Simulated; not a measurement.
# How the vibrations of ZrW2 change with volume

The calculation used DFT PBEsol, scalar-relativistic, plane waves, PAW. Cutoff 420 eV, 8×8×8 k-points (Γ-centred), Fermi-Dirac smearing of 0.15 eV. No spin polarisation. Phonons by linear response, acoustic sum rule imposed.

The cell, relaxed at this level:
```
Zr W
1.0
     0.00000    3.78996    3.78996
     3.78996    0.00000    3.78996
     3.78996    3.78996    0.00000
Zr W
2 4
Direct
  0.50000 0.50000 0.50000
  0.75000 0.75000 0.75000
  0.12500 0.12500 0.12500
  0.62500 0.12500 0.12500
  0.12500 0.12500 0.62500
  0.12500 0.62500 0.12500
```

In a metal, frequencies depend on the k mesh and the smearing, soft modes most. Spin–orbit coupling is left out, which can shift energies with elements as heavy as these.

Cells at 0.98 and 1.02 times the equilibrium volume were relaxed in shape and atoms as far as symmetry leaves them free; γ = −d ln ν / d ln V, modes matched by rank.

Task: Give the optical frequencies at Γ (cm⁻¹) at the three volumes and the mode Grüneisen parameters.

Result:
```tsv
0.98 V	V	1.02 V	γ	degeneracy
134	133	132	0.25	3
170	164	158	1.74	3
176	170	164	1.76	2
208	202	196	1.50	3
214	206	198	2.03	3
277	265	254	2.16	1
```

Task: What pressures hold the two strained cells, and what bulk modulus follows?

Result: 4.75 GPa at 0.98 V and -4.30 GPa at 1.02 V, so B = −dP/d ln V ≈ 226 GPa.

Wall times, where recorded: PBEsol single point (2 runs, 6 atoms), 3.6 to 3.8 s each; PBEsol cell relaxation (6 atoms), 16 s; PBEsol phonon run (3 runs), 98 s to 1.9 min each. They ran on 2 threads (processor not recorded). The times give a sense of scale, and aren't a controlled comparison. The program was a development build.
